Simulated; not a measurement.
Crystal: TiO.

```
Ti O
1.0
     3.03100    0.00000    0.00000
    -1.51550    2.62492    0.00000
     0.00000    0.00000    3.23770
Ti O
1 1
Cartesian
  1.5155 0.8750 0.0000
  0.0000 0.0000 1.6188
```

```yaml
Program: an electronic-structure code
Task: relaxation of cell and atoms
Functional: HSE03
Potentials_or_basis: built-in PAW
Cutoff: "420 eV (not typed: the program's choice for these potentials)"
k_mesh: 5 × 5 × 4
Occupations: fermi-dirac, width 0.05 eV
Spin: no spin polarisation
```

At the start: volume 12.88 Å³/atom.

Task: Where does the relaxation end?

Result: It ends after 10 steps and the volume is 9.47 Å³/atom (-26.5 %); space group P-6m2 (No. 187, to 0.05 Å).

The path:
| step | energy change (eV) | largest force (eV/Å) | volume (Å³) |
| --- | --- | --- | --- |
| 1 | 0.0000 | 0.0000 | 25.76 |
| 2 | -0.6847 | 0.0000 | 23.06 |
| 3 | -1.1332 | 0.0000 | 20.59 |
| 4 | -1.2353 | 0.0000 | 18.56 |
| 5 | -1.2447 | 0.0000 | 19.01 |
| 6 | -1.2453 | 0.0000 | 18.99 |
| 7 | -1.2454 | 0.0000 | 18.97 |
| 8 | -1.2400 | 0.0000 | 18.97 |
| 9 | -1.2401 | 0.0000 | 18.94 |
| 10 | -1.2400 | 0.0000 | 18.94 |

Final structure:
```
CELL_PARAMETERS angstrom
2.79173 0.00000 0.00000
-1.39587 2.41771 0.00000
0.00000 0.00000 2.80587
ATOMIC_POSITIONS crystal
Ti 0.66667 0.33333 0.00000
O 0.00000 0.00000 0.50000
```

Caveat: the k mesh is coarse (spacing up to 0.49 Å⁻¹), so the values aren't converged, least of all with exact exchange; the volume moved by over 15 %; the plane-wave basis is chosen anew once the cell has moved, so the energies of steps on either side of that aren't comparable; the pressure holds a Pulay correction of +0.5 GPa for the finite cutoff; the volume moved by -26 % from the deposited cell, more than functionals usually miss; the PAW data sets come from PBE, with cores solved anew for the run's functional, which leaves a small shift of forces and pressure.

Run time: the HSE03 cell relaxation behind this (2 atoms in its input) needed 69 s of wall time on one NVIDIA H100 GPU, with 2 threads of AMD EPYC 7R13 (Zen 3). The host was shared with other jobs. The program was a development build.
